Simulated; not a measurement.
Settings and field gradients in CaMg6ZnO8

Cell: a Materials Project structure (computed, not necessarily an observed phase), atoms as given.

Space group P4/mmm (No. 123); a = 4.3925, c = 8.6304 Å.

```csv
site,Wyckoff,site symmetry,x,y,z
Ca,1a,4/mmm,0.0000,0.0000,0.0000
Mg2,1c,4/mmm,0.5000,0.5000,0.0000
Mg3,1d,4/mmm,0.5000,0.5000,0.5000
Mg4,4i,2mm.,0.0000,0.5000,0.2569
Zn,1b,4/mmm,0.0000,0.0000,0.5000
O9,2g,4mm,0.0000,0.0000,0.2627
O11,2h,4mm,0.5000,0.5000,0.2506
O13,2f,mmm.,0.0000,0.5000,0.0000
O14,2e,mmm.,0.0000,0.5000,0.5000
```

One atom of each set is listed.

Reference run. Method: Kohn–Sham DFT, PBE, plane waves and PAW, scalar-relativistic, 420 eV cutoff, Γ-centred 5×5×3 k-points, Fermi–Dirac smearing 0.02 eV.

It gives V_zz (10²¹ V/m²) O13 -5.47 (η 0.11), Zn -5.09 (η 0.00), Ca 3.27 (η 0.00), among others. Each of these runs changes the input as listed (caps on SCF iterations aside):

A. magnetization: not typed → {spin_polarized: true}
B. basis.ecutwfc: not typed → 250 eV

(1) How does each run end, and how far do the gradients move?

Answers

(1) 

```tsv
run	O13 V_zz (η)	Zn V_zz (η)	Ca V_zz (η)	largest change of a gradient tensor, all atoms	note
A	-5.47 (0.11)	-5.09 (0.00)	3.27 (0.00)	0.00	converged
B	-4.91 (0.12)	-5.02 (0.00)	3.23 (0.00)	0.56	converged; cutoff below the recommended one
```

Run B moves them most, on O13 (V_zz from -5.47 to -4.91); against its own size the tensor moves most on Mg3 among sites above 0.3 (by 0.11, V_zz from -0.42 to -0.31).

Run times: 3 timed runs behind this (inputs of 16 atoms) took 9.9 s to 2.4 min of wall time each, on one thread of Arm Neoverse V1. Launch command: `dft run input.yaml --threads 1 --pin off --max-ram 2560MiB --backend cpu --events-out ev --progress --plain --runs-dir out`. The hosts were shared, and the program was a development build.
